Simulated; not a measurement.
# BaAu$_{5}$, one cell by several methods

```xyz
6
Lattice="5.6900 0.0000 0.0000 -2.8450 4.9277 0.0000 0.0000 0.0000 4.5420" Properties=species:S:1:pos:R:3 pbc="T T T"
Ba    0.0000    0.0000    0.0000
Au    0.0000    3.2851    0.0000
Au    2.8450    1.6426    0.0000
Au    2.8450    0.0000    2.2710
Au    1.4225    2.4638    2.2710
Au   -1.4225    2.4638    2.2710
```

Atom numbers follow the list: Ba1, Au2, Au3, Au4, Au5, Au6.

The geometry is COD entry 1510547, unchecked; take it as a test cell.

No spin–orbit coupling, which matters for the heavy atoms here.

All numbers are computed: DFT, PBE, PAW with the program's default frozen-core files, scalar-relativistic; DFT, PBE, all-electron PAW with datasets made for the crystal, scalar-relativistic; DFT, PBE, all-electron LAPW, scalar-relativistic.

For PAW: a Γ-centred 6×6×7 k mesh, Fermi–Dirac smearing of 0.05 eV, cutoff 420 eV, no spin polarisation. The crystal-made all-electron datasets (AE datasets) take a cutoff of 260 eV at this cell. LAPW targets a basis error of 1 meV/atom. The runs share mesh, smearing and spin set-up. Plane-wave (PAW) pressures include the program's estimate of the Pulay term.

Stress and pressure are positive in compression.

Spin–orbit coupling is left out, which moves gradients at and beside heavy atoms by some per cent and at worst by a factor of two.

In a metal, gradients converge slowly with the k mesh: the values move by tens of per cent from one mesh to another, at times in sign, so only the comparison on one mesh counts.

Levels count from the Fermi level.

```csv
quantity,PAW,AE datasets,LAPW
pressure (GPa),6.99,6.98,6.98
stress xx (GPa),6.81,6.80,6.80
stress zz (GPa),7.34,7.33,7.33
highest filled level at M (eV),-0.759,-0.760,-0.760
lowest empty level at M (eV),0.011,0.011,0.010
highest filled level at L (eV),-1.277,-1.276,-1.276
lowest empty level at L (eV),1.143,1.143,1.143
highest filled level at A (eV),-0.347,-0.347,-0.347
lowest empty level at A (eV),0.479,0.479,0.479
field gradient Vzz at Ba1 (10²¹ V/m²),10.91,10.95,–
field gradient Vzz at Au2 (10²¹ V/m²),-20.62,-21.07,–
field gradient Vzz at Au4 (10²¹ V/m²),23.85,24.28,–
```

PAW's pressure differs from the LAPW value by about 0.01 GPa or less.

Run times: 3 timed runs behind this (inputs of 6 atoms) needed 63 s to 4.5 min of wall time each, on 2 threads (processor not recorded). The program was a development build.
